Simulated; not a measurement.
## NiO$_{2}$: an elastic constant from a strain scan

These are results of DFT PBEsol, scalar-relativistic, plane waves, PAW, not measurements. The runs took a 420 eV cutoff, a Γ-centred 12×12×6 mesh and Gaussian smearing (0.05 eV). No spin polarisation. A magnetic state may lie lower. Energies are free energies at this smearing, counted from the undisturbed cell; pressure is positive in compression.

Zero of the scan (relaxed at this level; it needn't be the usual structure):

```
Ni O
1.0
     2.78453    0.00000    0.00000
    -1.39226    2.41147    0.00000
     0.00000    0.00000    4.87891
Ni O
1 2
Direct
  0.00000 0.00000 0.50000
  0.66667 0.33333 0.69121
  0.33333 0.66667 0.30879
```

The cell holds layers and no dispersion correction was added, so their binding is poorly described.

The cell is strained by ε times the Voigt pattern (0, 0, 0, 0, 0, 1) (xx, yy, zz, yz, xz, xy; engineering shear) with fractional coordinates fixed. The cell holds 3 atoms in V0 = 32.76 Å³. The stress column is τ = (1/V0) dE/dε, got from the stress tensor σ (compression positive) at each point as −det(1 + εP) σ : P(1 + εP)⁻¹, with P the pattern as a tensor.

| ε | ΔE (meV/atom) | τ (GPa) |
| --- | --- | --- |
| -0.0175 | 1.418 | -2.380 |
| -0.0150 | 1.032 | -2.040 |
| -0.0125 | 0.714 | -1.700 |
| -0.0100 | 0.458 | -1.360 |
| -0.0075 | 0.252 | -1.020 |
| -0.0050 | 0.103 | -0.680 |
| -0.0025 | 0.017 | -0.340 |
| 0.0000 | 0.000 | 0.000 |
| 0.0025 | 0.017 | 0.340 |
| 0.0050 | 0.103 | 0.680 |
| 0.0075 | 0.252 | 1.020 |
| 0.0100 | 0.458 | 1.360 |
| 0.0125 | 0.714 | 1.700 |
| 0.0150 | 1.032 | 2.040 |
| 0.0175 | 1.418 | 2.380 |
| 0.0200 | ? | ? |

Q: Which combination of elastic constants does this scan measure, and how large is it?

A: For small ε, τ = τ0 + Kε with K = pᵀCp, which for this pattern is C66 in the Cartesian frame shown. The parabola through τ at ε = -0.0025, 0 and 0.0025 has slope K = 136 GPa at zero. The energies per cell, E = NΔE, of the wider pair ε = ±0.0175 give K = 2[E(ε₊)/ε₊ − E(ε₋)/ε₋]/[(ε₊ − ε₋)V0] = 136 GPa, in agreement. These are clamped-ion values.

Q: Predict the withheld row at ε = 0.0200 from the harmonic law, and compare.

A: ΔE = V0(τ0 ε + Kε²/2)/N = 1.853 meV/atom and τ = 2.72 GPa. The calculation gives 1.847 meV/atom and 2.72 GPa, a miss of 0.01 meV/atom at most, so the harmonic law still holds here.

Forces appear on the atoms along this scan, and letting them relax would lower the energy and soften the response.

Cost: 9 runs of about 1 core-minutes in all, on Intel Xeon 6975P-C (Granite Rapids) (shared hosts).